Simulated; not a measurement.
A crystal relaxed with r2SCAN in a plane-wave code has space group P-42m (No. 111) and a = 5.839 Å, c = 11.959 Å.

| atom | site | x | y | z |
| --- | --- | --- | --- | --- |
| In | 4m | 0.5000 | 0.0000 | 0.2530 |
| In | 1d | 0.5000 | 0.5000 | 0.0000 |
| Ag | 1c | 0.0000 | 0.0000 | 0.5000 |
| Xx | 4n | 0.7717 | 0.7717 | 0.1125 |
| Xx | 4n | 0.2709 | 0.7291 | 0.3796 |

r2SCAN gives an indirect gap of 0.66 eV, from A to Γ; the least direct gap is 0.78 eV at Γ. HSE06 gives an indirect gap of 1.17 eV, from A to Γ; the least direct gap is 1.27 eV at Γ. Meshes: r2SCAN 4×4×2, HSE06 4×4×2.

Problem. Which element is Xx?
A. S
B. Se
C. O
D. Te

Solution. B. Xx is Se: a 14-atom cell of In₅AgSe₈ (P-42m) from a materials database. Around In lie 4 Se at 2.57–2.67 Å; around In lie 4 Se at 2.62 Å; around Ag lie 4 Se at 2.66 Å; around Se lie 3 In at 2.62–2.67 Å; around Se lie 2 In at 2.57 Å and 1 Ag at 2.66 Å.

The values are computed, spin-unpolarised, and not measurements.

No spin-orbit coupling is included; it can move band edges with weight on the heavy atoms by tenths of an eV.

The meshes of the hybrids are coarse, so their gaps aren't converged to the digits shown.

Run times: 5 timed runs behind this (inputs of 14 atoms) needed 12 s to 3.6 min of wall time each (median 18 s), on one NVIDIA H100 GPU, with 2 threads of AMD EPYC 7R13 (Zen 3). For example: r2SCAN relaxation, 18 s; r2SCAN single point, 18 s; HSE06 single point, 3.6 min. Each time covers all that its run computed. The hosts were shared, and the program was a development build.
